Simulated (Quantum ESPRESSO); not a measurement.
**HgS under changes of volume**

One of the cells (25.047 Å³/atom); the others are scaled copies at fixed shape and fractional positions:

```xyz
2
Lattice="0.0000 2.9259 2.9259 2.9259 0.0000 2.9259 2.9259 2.9259 0.0000" Properties=species:S:1:pos:R:3 pbc="T T T"
Hg    0.0000    0.0000    0.0000
S     4.3888    4.3888    4.3888
```

Measurements of this composition are mostly on another form, of space group No. 152.

- Program: Quantum ESPRESSO 7.5
- Functional: LDA
- Potentials or basis: PseudoDojo 0.4.1 SR LDA standard
- Cutoff: 816 eV
- Density cutoff: 3265 eV
- k mesh: 8 × 8 × 8
- Occupations: fermi-dirac, width 0.05 eV
- Spin: no spin polarisation

```tsv
volume (Å³/atom)	energy over the lowest point (meV/atom)	pressure (GPa)
23.544	?	?
24.045	1.89	1.2
24.546	0.00	-0.2
25.047	2.39	-1.5
25.548	8.57	-2.7
26.049	18.13	-3.7
26.550	30.65	-4.6
```

**Question.** What does the run at 23.544 Å³/atom give?

**Answer.** Energy over the lowest point 8.60 meV/atom; pressure 2.9 GPa.

Worked out: A Birch-Murnaghan fit of order 3 (a polynomial in V^(-2/3)) to the other rows has its minimum at 24.51 Å³/atom with B0 = V·E''(V) = 68 GPa and B' = 4.9. It gives 8.62 meV/atom at 23.544 Å³/atom, against the run's 8.60, and -dE/dV = 3.0 GPa, against 2.9.

Energies are extrapolated to zero smearing.

Run times: 7 timed runs behind this (LDA single point; inputs of 2 atoms) took 17 to 19 s of wall time each (median 18 s), on one thread of Intel Xeon Platinum 8488C (Sapphire Rapids). Launch command: `OMP_NUM_THREADS=1 pw.x -in pw.in > pw.out`. The hosts were shared with other jobs, which can slow a run.
